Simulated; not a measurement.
# GeSe2: further runs on the relaxed cell, part 2 of 3

The task, for GeSe2: relax it again with other functionals.

DFT PBE, scalar-relativistic, plane waves, PAW. Earlier steps stand in the parts before. Steps at another level of theory say so in their titles or inputs.

### Step 4. Relaxing with PBE+D3(BJ)

File input.yaml:

```yaml
crystal:
  lattice:
    - [-3.0212119839, 3.0212119839, 4.8514229674]
    - [3.0212119839, -3.0212119839, 4.8514229674]
    - [3.0212119839, 3.0212119839, -4.8514229674]
  atoms:
    - { symbol: Ge, position: [0.75, 0.25, 0.5] }
    - { symbol: Ge, position: [0.0, 0.0, 0.0] }
    - { symbol: Se, position: [0.6400250776, 0.625, 0.5150250776] }
    - { symbol: Se, position: [0.375, 0.8900250776, 0.0150250776] }
    - { symbol: Se, position: [0.875, 0.3599749224, 0.9849749224] }
    - { symbol: Se, position: [0.1099749224, 0.125, 0.4849749224] }
basis:
  ecutwfc: 420
kpoints:
  mp_grid: { grid: [6, 6, 6] }
hamiltonian:
  xc: pbe
  dispersion: d3bj
scf:
  occupations: { method: gaussian, width: 0.02 }
output:
  forces: true
  stress: true
  eigenvalues: true
  write_density: true
  write_potential: true
  elf: true
  volumetric_format: npy
relax:
  adjacent_minimum: "off"
  f_tol: 0.005
  max_steps: 50
  cell: { stress_tol: 0.05 }
```

Started as:

```bash
dft run input.yaml --threads 1 --pin off --max-ram 2560MiB --backend cpu --events-out ev --progress --plain --runs-dir out
```

Standard output:

```text
Warning: RAYON_NUM_THREADS=1 ignored (pool sized by the plan → 1); use --threads N
Engine: dft, x86_64-unknown-linux-gnu
Pseudopotentials: kind: paw
Pseudopotential: Ge, paw, valence charge 14, recommended cutoff 420 eV (normal), Ge.paw
Pseudopotential: Se, paw, valence charge 16, recommended cutoff 420 eV (normal), Se.paw
Functional definition: PBE
  parameter kappa = 0.804
  parameter beta = 0.06672455060314922
  exchange = pbe_x(kappa = kappa, mu = beta*pi^2/3)
  correlation = pbe_c(beta = beta)
Crystal: 6 atoms, lattice volume = 177.130 Å³
Basis set: ecut = 420 eV, 3441 PW (Γ), exchange–correlation on 90×90×90 points (8 copies of the dense FFT grid, shifted against one another)
Bands: 56, of which v1, the nominal top of the filled ones, is band 46 counted from 1 (45 counted from 0)
Symmetry: 8 space group operations
Space group: I-42d (ITA 122), of the structure as read, at distance tolerance 5.6e-5 Å
k-points: 30 of 216 (time reversal used)
Non-local potential: Ge, projectors of the file, l = 0: 2, l = 1: 2, l = 2: 3, l = 3: 1
Non-local potential: Se, projectors of the file, l = 0: 2, l = 1: 2, l = 2: 3, l = 3: 1
PAW form: soft (Blöchl's): semilocal exchange-correlation on the pseudo side does not see the compensation charge
PAW one-centre angular grid: Ge, 590 points (default); XC on 64 Gauss nodes
PAW one-centre angular grid: Se, 590 points (default); XC on 64 Gauss nodes
Initial density: superposition of atomic densities (neutral atoms: chi_scale 0, normalization atom), corrected by the library's trained network
Initial wavefunctions: pseudopotential atomic-orbital guess
Functional: x = pbe(κ = 0.804, μ = 0.2195149727645171), c = pbe(β = 0.06672455060314922)
SCF iter   1: F=—  HF=-30469.424562 eV  |F-HF|=—  |Δ(HF+E_count)|=         —  Δρ=1.06e-3  dr2=1.74e-3  ethr=1.77e-3  ⟨swp⟩=6.1  Hψ=6198  notcnv=0
preconditioner: auto → Resta (q_TF=auto, 2.446 Å⁻¹)  ε∞=3.5  [insulator: Δε(μ)=1.629 eV  Ē_g=10.077 eV  σ=0.020 eV  W_gap=1.00  n_scr=50 (ndim 8)  ℏωp=15.8 eV  f_vac=0.169  D(μ)=0.00/eV (n_scr^D=0)  ε∞_Penn≈3.5]
SCF iter   2: F=—  HF=-30469.423945 eV  |F-HF|=—  |Δ(HF+E_count)|=   6.16e-4  Δρ=6.62e-4  dr2=4.98e-4  ethr=1.89e-6  ⟨swp⟩=2.0  Hψ=2939  notcnv=0  defer=90
SCF iter   3: F=—  HF=-30469.424179 eV  |F-HF|=—  |Δ(HF+E_count)|=   2.33e-4  Δρ=2.68e-4  dr2=9.47e-5  ethr=5.42e-7  ⟨swp⟩=2.0  Hψ=2370  notcnv=0  defer=90
SCF iter   4: F=—  HF=-30469.424390 eV  |F-HF|=—  |Δ(HF+E_count)|=   2.12e-4  Δρ=8.69e-5  dr2=1.19e-5  ethr=1.03e-7  ⟨swp⟩=2.0  Hψ=2070  notcnv=0  defer=90
SCF iter   5: F=—  HF=-30469.424409 eV  |F-HF|=—  |Δ(HF+E_count)|=   1.90e-5  Δρ=3.37e-5  dr2=1.59e-6  ethr=1.30e-8  ⟨swp⟩=2.3  Hψ=2530  notcnv=0  defer=90
SCF iter   6: F=—  HF=-30469.424409 eV  |F-HF|=—  |Δ(HF+E_count)|=   1.95e-7  Δρ=1.11e-5  dr2=2.31e-7  ethr=1.72e-9  ⟨swp⟩=2.0  Hψ=2970  notcnv=0  defer=90
SCF iter   7: F=-30469.424409 eV  HF=-30469.424409 eV  |F-HF|=3.74e-8  |Δ(HF+E_count)|=   1.03e-7  Δρ=3.47e-6  dr2=2.42e-8  ethr=1.09e-10  ⟨swp⟩=12.9  Hψ=13549  notcnv=0
SCF 1 converged in 7 iterations: F = -30469.424409 eV  dr2 = 2.42e-8
relax step   1: F+E_penalty+E_count = -30469.42440938 eV  Δ(F+E_penalty+E_count) = +0.000e0 eV  max|allowed force component| = 1.669e-2 eV/Å  Δτ_max = 0.0000 Å  P = -1.589 GPa  Ω = 177.130 Å³  (7 SCF iters, dr2 threshold 1.00e-7 eV, accepted)
Crystal: 6 atoms, lattice volume = 159.560 Å³
Basis set: ecut = 420 eV, 3127 PW (Γ), exchange–correlation on 90×90×90 points (8 copies of the dense FFT grid, shifted against one another)
Initial density: handed on by an earlier stage of this run
Initial wavefunctions: those handed on with the density
iter 1 solved again at ethr=7.90e-5 eV; its pass at ethr=3.10e-3 eV (dr2=7.27e-2 eV) is discarded
SCF iter   1: F=—  HF=-30469.531501 eV  |F-HF|=—  |Δ(HF+E_count)|=         —  Δρ=6.86e-3  dr2=7.39e-2  ethr=7.90e-5  ⟨swp⟩=2.5  Hψ=7571  notcnv=0
preconditioner: auto → Resta (q_TF=auto, 2.489 Å⁻¹)  ε∞=3.6  [insulator: Δε(μ)=1.215 eV  Ē_g=10.229 eV  σ=0.020 eV  W_gap=1.00  n_scr=34 (ndim 8)  ℏωp=16.6 eV  f_vac=0.086  D(μ)=0.00/eV (n_scr^D=0)  ε∞_Penn≈3.6]
SCF iter   2: F=—  HF=-30469.517061 eV  |F-HF|=—  |Δ(HF+E_count)|=   1.44e-2  Δρ=3.69e-3  dr2=1.64e-2  ethr=7.90e-5  ⟨swp⟩=3.1  Hψ=2304  notcnv=0
SCF iter   3: F=—  HF=-30469.515560 eV  |F-HF|=—  |Δ(HF+E_count)|=   1.50e-3  Δρ=1.02e-3  dr2=1.49e-3  ethr=1.79e-5  ⟨swp⟩=2.1  Hψ=2763  notcnv=0
SCF iter   4: F=—  HF=-30469.515457 eV  |F-HF|=—  |Δ(HF+E_count)|=   1.03e-4  Δρ=3.40e-4  dr2=2.13e-4  ethr=1.62e-6  ⟨swp⟩=2.0  Hψ=2760  notcnv=0
SCF iter   5: F=—  HF=-30469.515587 eV  |F-HF|=—  |Δ(HF+E_count)|=   1.31e-4  Δρ=1.06e-4  dr2=2.31e-5  ethr=2.32e-7  ⟨swp⟩=2.0  Hψ=2460  notcnv=0
SCF iter   6: F=—  HF=-30469.515622 eV  |F-HF|=—  |Δ(HF+E_count)|=   3.47e-5  Δρ=2.73e-5  dr2=1.16e-6  ethr=2.51e-8  ⟨swp⟩=3.0  Hψ=3060  notcnv=0
SCF iter   7: F=-30469.515624 eV  HF=-30469.515623 eV  |F-HF|=2.68e-7  |Δ(HF+E_count)|=   1.15e-6  Δρ=1.13e-5  dr2=1.60e-7  ethr=6.52e-10  ⟨swp⟩=9.8  Hψ=13369  notcnv=0
SCF 2 converged in 7 iterations: F = -30469.515624 eV  dr2 = 1.60e-7
relax step   2: F+E_penalty+E_count = -30469.51562353 eV  Δ(F+E_penalty+E_count) = -9.121e-2 eV  max|allowed force component| = 6.831e-2 eV/Å  Δτ_max = 0.1201 Å  P = -0.045 GPa  Ω = 159.560 Å³  energy of the carried Pulay correction = +1.680e-3 eV  (7 SCF iters, dr2 threshold 6.00e-7 eV, accepted)
Crystal: 6 atoms, lattice volume = 160.965 Å³
Basis set: ecut = 420 eV, 3175 PW (Γ), exchange–correlation on 90×90×90 points (8 copies of the dense FFT grid, shifted against one another)
iter 1 solved again at ethr=1.35e-6 eV; its pass at ethr=3.10e-3 eV (dr2=1.24e-3 eV) is discarded
SCF iter   1: F=—  HF=-30469.521637 eV  |F-HF|=—  |Δ(HF+E_count)|=         —  Δρ=9.46e-4  dr2=1.43e-3  ethr=1.35e-6  ⟨swp⟩=3.0  Hψ=7304  notcnv=0
preconditioner: auto → Resta (q_TF=auto, 2.485 Å⁻¹)  ε∞=3.6  [insulator: Δε(μ)=1.308 eV  Ē_g=10.244 eV  σ=0.020 eV  W_gap=1.00  n_scr=34 (ndim 8)  ℏωp=16.6 eV  f_vac=0.108  D(μ)=0.00/eV (n_scr^D=0)  ε∞_Penn≈3.6]
SCF iter   2: F=—  HF=-30469.521388 eV  |F-HF|=—  |Δ(HF+E_count)|=   2.49e-4  Δρ=4.97e-4  dr2=3.11e-4  ethr=1.35e-6  ⟨swp⟩=2.0  Hψ=1994  notcnv=0
SCF iter   3: F=—  HF=-30469.521406 eV  |F-HF|=—  |Δ(HF+E_count)|=   1.80e-5  Δρ=1.42e-4  dr2=3.05e-5  ethr=3.38e-7  ⟨swp⟩=2.0  Hψ=2460  notcnv=0
SCF iter   4: F=—  HF=-30469.521404 eV  |F-HF|=—  |Δ(HF+E_count)|=   2.17e-6  Δρ=4.63e-5  dr2=3.97e-6  ethr=3.31e-8  ⟨swp⟩=2.0  Hψ=3060  notcnv=0
SCF iter   5: F=-30469.521406 eV  HF=-30469.521405 eV  |F-HF|=4.75e-7  |Δ(HF+E_count)|=   1.41e-6  Δρ=1.55e-5  dr2=4.28e-7  ethr=5.72e-10  ⟨swp⟩=6.5  Hψ=10694  notcnv=0
SCF 3 converged in 5 iterations: F = -30469.521406 eV  dr2 = 4.28e-7
relax step   3: F+E_penalty+E_count = -30469.52140561 eV  Δ(F+E_penalty+E_count) = -5.782e-3 eV  max|allowed force component| = 8.965e-3 eV/Å  Δτ_max = 0.0128 Å  P = +0.011 GPa  Ω = 160.965 Å³  energy of the carried Pulay correction = +1.539e-3 eV  (5 SCF iters, dr2 threshold 5.27e-7 eV, accepted)
[... 11 lines left out ...]
relax step   4: F+E_penalty+E_count = -30469.52621117 eV  Δ(F+E_penalty+E_count) = -4.806e-3 eV  max|allowed force component| = 4.846e-2 eV/Å  Δτ_max = 0.0059 Å  P = +0.110 GPa  Ω = 160.725 Å³  energy of the carried Pulay correction = +1.563e-3 eV  (6 SCF iters, dr2 threshold 2.12e-7 eV, accepted)
[... 11 lines left out ...]
relax step   5: F+E_penalty+E_count = -30469.53241614 eV  Δ(F+E_penalty+E_count) = -6.205e-3 eV  max|allowed force component| = 6.272e-3 eV/Å  Δτ_max = 0.0297 Å  P = -0.098 GPa  Ω = 159.448 Å³  energy of the carried Pulay correction = +1.691e-3 eV  (6 SCF iters, dr2 threshold 1.47e-7 eV, accepted)
[... 12 lines left out ...]
relax step   6: F+E_penalty+E_count = -30469.53367228 eV  Δ(F+E_penalty+E_count) = -1.256e-3 eV  max|allowed force component| = 6.002e-3 eV/Å  Δτ_max = 0.0191 Å  P = +0.058 GPa  Ω = 157.829 Å³  energy of the carried Pulay correction = +1.855e-3 eV  (7 SCF iters, dr2 threshold 4.88e-8 eV, accepted)
[... 11 lines left out ...]
relax step   7: F+E_penalty+E_count = -30469.53367972 eV  Δ(F+E_penalty+E_count) = -7.437e-6 eV  max|allowed force component| = 8.624e-4 eV/Å  Δτ_max = 0.0023 Å  P = -0.009 GPa  Ω = 158.166 Å³  energy of the carried Pulay correction = +1.821e-3 eV  (6 SCF iters, dr2 threshold 1.00e-8 eV, accepted)
Initial wavefunctions: pseudopotential atomic-orbital guess (no wavefunctions were taken with the density)
iter 1 solved again at ethr=7.38e-8 eV; its pass at ethr=3.10e-3 eV (dr2=6.79e-5 eV) is discarded
SCF iter   1: F=—  HF=-30469.529181 eV  |F-HF|=—  |Δ(HF+E_count)|=         —  Δρ=2.68e-4  dr2=3.38e-6  ethr=7.38e-8  ⟨swp⟩=3.0  Hψ=10189  notcnv=0
preconditioner: auto → Resta (q_TF=auto, 2.493 Å⁻¹)  ε∞=3.7  [insulator: Δε(μ)=1.196 eV  Ē_g=10.241 eV  σ=0.020 eV  W_gap=1.00  n_scr=34 (ndim 8)  ℏωp=16.7 eV  f_vac=0.081  D(μ)=0.00/eV (n_scr^D=0)  ε∞_Penn≈3.7]
SCF iter   2: F=—  HF=-30469.531286 eV  |F-HF|=—  |Δ(HF+E_count)|=   2.11e-3  Δρ=1.39e-4  dr2=1.68e-6  ethr=3.67e-9  ⟨swp⟩=2.0  Hψ=3060  notcnv=0
SCF iter   3: F=—  HF=-30469.531932 eV  |F-HF|=—  |Δ(HF+E_count)|=   6.45e-4  Δρ=3.93e-5  dr2=1.57e-7  ethr=1.83e-9  ⟨swp⟩=2.0  Hψ=2118  notcnv=0
SCF iter   4: F=—  HF=-30469.531987 eV  |F-HF|=—  |Δ(HF+E_count)|=   5.49e-5  Δρ=3.37e-6  dr2=6.47e-9  ethr=1.71e-10  ⟨swp⟩=2.0  Hψ=2460  notcnv=0
SCF iter   5: F=—  HF=-30469.531987 eV  |F-HF|=—  |Δ(HF+E_count)|=   1.63e-7  Δρ=1.56e-6  dr2=1.10e-9  ethr=7.03e-12  ⟨swp⟩=2.0  Hψ=3060  notcnv=0
SCF iter   6: F=—  HF=-30469.531987 eV  |F-HF|=—  |Δ(HF+E_count)|=   6.66e-8  Δρ=2.97e-7  dr2=1.27e-10  ethr=1.20e-12  ⟨swp⟩=2.0  Hψ=2460  notcnv=0
SCF iter   7: F=-30469.531987 eV  HF=-30469.531987 eV  |F-HF|=3.31e-10  |Δ(HF+E_count)|=   1.40e-9  Δρ=1.32e-7  dr2=2.56e-11  ethr=1.00e-12  ⟨swp⟩=5.1  Hψ=6691  notcnv=0
SCF 8 converged in 7 iterations: F = -30469.531987 eV  dr2 = 2.56e-11
relax step   8: F+E_penalty+E_count = -30469.53198693 eV  Δ(F+E_penalty+E_count) = +1.693e-3 eV  max|allowed force component| = 7.199e-4 eV/Å  Δτ_max = 0.0000 Å  P = -0.010 GPa  Ω = 158.166 Å³  stress off target by 1.11e-2 GPa  SCF on the basis re-selected at this cell (its energy is not comparable with the rows above)  (7 SCF iters)
basis re-selected at this cell: Δ(F+E_penalty+E_count) = +1.693e-3 eV, ΔP = -0.001 GPa vs the last step (what re-selecting the basis moved, of the pressure what is left beyond the Pulay correction that the steps carried, after the strain that the cell walked since its last selection, with what the two solves' SCF thresholds leave and, on support functions, any second-order correction that the steps lacked; it is no measure of the basis error at this ecutwfc). This SCF's stress stands 1.11e-2 GPa from its target on what of the cell is left free (relax.cell.stress_tol is 5.00e-2 GPa) and its largest allowed force component is 7.20e-4 eV/Å (relax.f_tol is 5.00e-3 eV/Å): within both
SCF converged after 7 iterations
Free energy (F): -30469.531987 eV
Harris-Foulkes:  -30469.531987 eV  (|F-HF|=3.31e-10)
Internal energy: -30469.531987 eV  (E = F + TS)
E sigma→0 (E₀):  -30469.531987 eV
Fermi energy:    7.126960 eV
--- Per-component energies (eV) ---
  E_band       = -1965.466318
  E_kinetic    = 693.809160
  E_local      = -15636.837125  (includes V_loc(G=0)·N_el)
  E_nonlocal   = -1542.940695
  E_hartree    = 7396.693159
  E_xc         = -566.200557
  E_vxc        = -519.450301  (∫ρ·V_xc dr)
  E_paw        = -11686.965476  (= ΣΔE_a)
  E_vpaw       = 246.567912  (= ΣTr[D̂ρ^β])
  E_aug_tail   = -0.001811  (compensation charges beyond the density's cutoff)
  E_ewald      = -9125.272759
  E_disp       = -1.815883  (pairwise vdW)
  E_smearing   = -0.000000  (= −TS)
  E_closure    = 0.000000  (closes the sum)
  Σ components = -30469.531987   (vs F -30469.531987, Δ=0.00e0)
--- Forces (eV/Å), atoms counted from 1 ---
  atom   1  Ge     0.00000000     0.00000000     0.00000000
  atom   2  Ge     0.00000000    -0.00000000     0.00000000
  atom   3  Se    -0.00000000     0.00071989     0.00000000
  atom   4  Se     0.00071989     0.00000000    -0.00000000
  atom   5  Se    -0.00071989    -0.00000000    -0.00000000
  atom   6  Se     0.00000000    -0.00071989    -0.00000000
  max |Σ_I F_I| component: 3.31e-17 eV/Å
--- Stress (GPa, compression-positive) ---
       -0.011145       0.000000       0.000000
        0.000000      -0.011145       0.000000
        0.000000      -0.000000      -0.008274
  P = ⅓ Tr σ = -0.0102 GPa (-0.102 kbar)
--- Band table (eV; the first three rows and the last of 30) ---
  k-point 0: bands = ["-40.7830", "-40.7826", "-40.7825", "-40.7825", "-40.7816", "-40.7814", "-40.7814", "-40.7812", "-40.6310", "-40.6307", "-40.6307", "-40.6306", "-40.5822", "-40.5821", "-40.5819", "-40.5819", "-40.5494", "-40.5494", "-40.5494", "-40.5494", "-18.3709", "-18.3639", "-18.3639", "-18.3594", "-18.3500", "-18.3500", "-18.3310", "-18.3303", "-18.3263", "-18.3258", "-7.8164", "-5.8064", "-5.8064", "-5.5136", "-2.5387", "0.1503", "2.0985", "2.0985", "2.6692", "2.8793", "4.0873", "4.3900", "4.3900", "6.2449", "6.2449", "6.5294", "8.0527", "8.3903", "8.7063", "10.7096", "10.7096", "11.0372", "12.7194", "12.7194", "13.5873", "14.3314"]
  k-point 1: bands = ["-40.7829", "-40.7826", "-40.7825", "-40.7825", "-40.7816", "-40.7814", "-40.7814", "-40.7812", "-40.6310", "-40.6307", "-40.6307", "-40.6306", "-40.5822", "-40.5821", "-40.5820", "-40.5820", "-40.5495", "-40.5494", "-40.5493", "-40.5493", "-18.3707", "-18.3645", "-18.3628", "-18.3589", "-18.3508", "-18.3508", "-18.3304", "-18.3300", "-18.3265", "-18.3261", "-7.6743", "-5.9815", "-5.8815", "-5.5618", "-2.3445", "-0.0704", "2.0348", "2.2582", "2.8344", "3.0211", "4.2323", "4.4730", "4.5094", "5.4783", "6.1443", "6.1845", "8.5639", "8.6085", "9.4689", "10.5624", "10.8009", "11.3246", "12.1031", "12.5482", "13.9228", "14.3978"]
  k-point 2: bands = ["-40.7828", "-40.7827", "-40.7826", "-40.7825", "-40.7816", "-40.7815", "-40.7813", "-40.7813", "-40.6309", "-40.6308", "-40.6308", "-40.6307", "-40.5821", "-40.5820", "-40.5820", "-40.5820", "-40.5495", "-40.5495", "-40.5493", "-40.5493", "-18.3697", "-18.3661", "-18.3602", "-18.3576", "-18.3530", "-18.3528", "-18.3292", "-18.3291", "-18.3270", "-18.3269", "-7.2896", "-6.3514", "-5.9946", "-5.7420", "-1.9068", "-0.6552", "2.2419", "2.5517", "2.6431", "3.5215", "3.9876", "4.6352", "5.0854", "5.3726", "5.8392", "6.1711", "8.4804", "8.5106", "10.0621", "10.7386", "10.8934", "11.2348", "11.4040", "12.6752", "14.0863", "14.1257"]
  k-point 29: bands = ["-40.7828", "-40.7828", "-40.7825", "-40.7825", "-40.7814", "-40.7814", "-40.7814", "-40.7814", "-40.6308", "-40.6308", "-40.6307", "-40.6307", "-40.5822", "-40.5822", "-40.5819", "-40.5819", "-40.5494", "-40.5494", "-40.5494", "-40.5494", "-18.3660", "-18.3660", "-18.3651", "-18.3651", "-18.3477", "-18.3477", "-18.3306", "-18.3306", "-18.3263", "-18.3263", "-6.9272", "-6.9272", "-5.8542", "-5.8542", "-1.1678", "-1.1678", "2.7888", "2.7888", "3.8055", "3.8055", "4.3221", "4.3221", "4.4849", "4.4849", "5.8734", "5.8734", "7.7248", "7.7248", "9.0212", "9.0212", "10.6442", "10.6442", "12.7337", "12.7337", "13.3206", "13.3206"]
--- Relaxed structure (7 steps of the walk, 7 accepted, 1 SCFs on fresh bases) ---
  F+E_penalty+E_count = -30469.53198693 eV   max|allowed force component| = 7.199e-4 eV/Å   (the final SCF, on the basis selected at the relaxed cell)
  cell:  # Å, volume = 158.1658 Å³
    - [-2.821022355384828, 2.821022355384828, 4.968661579859312]
    - [2.821022355384828, -2.821022355384828, 4.968661579859312]
    - [2.821022355384828, 2.821022355384828, -4.968661579859312]
  atoms:
    - { symbol: Ge, position: [0.75, 0.24999999999999997, 0.49999999999999994] }
    - { symbol: Ge, position: [-4.784844308677845e-20, 3.947496554659273e-19, 3.4690121237914882e-19] }
    - { symbol: Se, position: [0.6135799174900213, 0.625, 0.4885799174900213] }
    - { symbol: Se, position: [0.37500000000000006, 0.8635799174900213, -0.01142008250997889] }
    - { symbol: Se, position: [0.8750000000000002, 0.38642008250997895, 1.011420082509979] }
    - { symbol: Se, position: [0.13642008250997895, 0.125, 0.511420082509979] }
```

Run time: 5.6 min. Hardware: 1 thread of AMD EPYC (Zen 3), shared host; peak memory 0.58 GiB.

Relaxation path:

```
step  E - E(step 1) (eV/cell)  largest force component (eV/Å)  pressure (GPa)  volume (Å³)
   1                   0.0000                          0.0167           -1.59       177.13
   2                  -0.0912                          0.0683           -0.04       159.56
   3                  -0.0970                          0.0090            0.01       160.97
   4                  -0.1018                          0.0485            0.11       160.72
   5                  -0.1080                          0.0063           -0.10       159.45
   6                  -0.1093                          0.0060            0.06       157.83
   7                  -0.1093                          0.0009           -0.01       158.17
   8                  -0.1076                          0.0007           -0.01       158.17
```

Step 1 is the start. Step 8 repeats the geometry before it on a plane-wave basis chosen anew for that cell, so its energy need not be comparable with the rows above.

Lengths and angles in the start's conventional setting:

|  | before | after | change |
| --- | --- | --- | --- |
| a (Å) | 6.042 | 5.642 | -6.6 % |
| b (Å) | 6.042 | 5.642 | -6.6 % |
| c (Å) | 9.703 | 9.937 | +2.4 % |
| volume (Å³/atom) | 29.52 | 26.36 | -10.7 % |
| shortest distance (Å) | 2.402 | 2.389 | -0.5 % |
| space group (0.01 Å) | I-42d | I-42d | same |

The run keeps the 8 symmetry operations of the start, so it could not have lowered the symmetry.

The maps below are laid out on this run's own conventional cell (a, b, c = 5.642, 5.642, 9.937 Å).

Density in a lattice plane of the grid's cell (edges 5.64 and 9.94 Å, at 0.239 of the third edge), which holds Se.

Values in e/Å³, 12 rows by 6 columns:
```
0.17 2.57 2.63 0.13 0.02 0.04
0.13 2.73 2.64 0.17 0.04 0.02
0.06 0.20 0.24 0.16 0.24 0.20
0.12 0.02 0.04 0.17 2.06 3.80
0.13 0.02 0.03 0.15 2.01 3.67
0.06 0.20 0.21 0.13 0.22 0.19
0.13 2.82 2.75 0.15 0.03 0.02
0.15 2.83 2.90 0.13 0.02 0.03
0.13 0.22 0.21 0.06 0.20 0.23
0.15 0.04 0.02 0.12 3.79 2.05
0.17 0.04 0.02 0.12 3.70 2.01
0.16 0.23 0.20 0.06 0.19 0.24
```
Columns run along the first of these edges and rows up along the second, over one cell in 6 and 12 even steps from the bottom left corner. Atoms in the plane (fractional): Se at (0.25, 0.38), Se at (0.74, 0.12), Se at (0.76, 0.62), Se at (0.25, 0.87).

ELF in the same plane.

Values, 12 rows by 6 columns:
```
0.39 0.64 0.79 0.55 0.03 0.07
0.55 0.78 0.64 0.39 0.07 0.03
0.07 0.75 0.53 0.27 0.61 0.65
0.55 0.03 0.06 0.38 0.66 0.72
0.57 0.03 0.04 0.35 0.67 0.75
0.07 0.78 0.52 0.20 0.63 0.71
0.57 0.80 0.64 0.36 0.05 0.03
0.36 0.64 0.79 0.56 0.03 0.06
0.21 0.51 0.76 0.07 0.69 0.62
0.35 0.04 0.03 0.57 0.75 0.67
0.38 0.06 0.03 0.56 0.73 0.66
0.26 0.53 0.76 0.07 0.67 0.62
```
Columns run along the first of these edges and rows up along the second, over one cell in 6 and 12 even steps from the bottom left corner. Atoms in the plane (fractional): Se at (0.25, 0.38), Se at (0.74, 0.12), Se at (0.76, 0.62), Se at (0.25, 0.87).

Both are smooth fields of the valence electrons: close to the nuclei they are not physical.

The highest ELF values outside the cores: 0.89 beside Se, off the lines to its neighbours, 0.9 Å from Se; 0.76 on the Se–Ge line, 1.1 Å from Se.

(Part 2 of 3 ends here.)
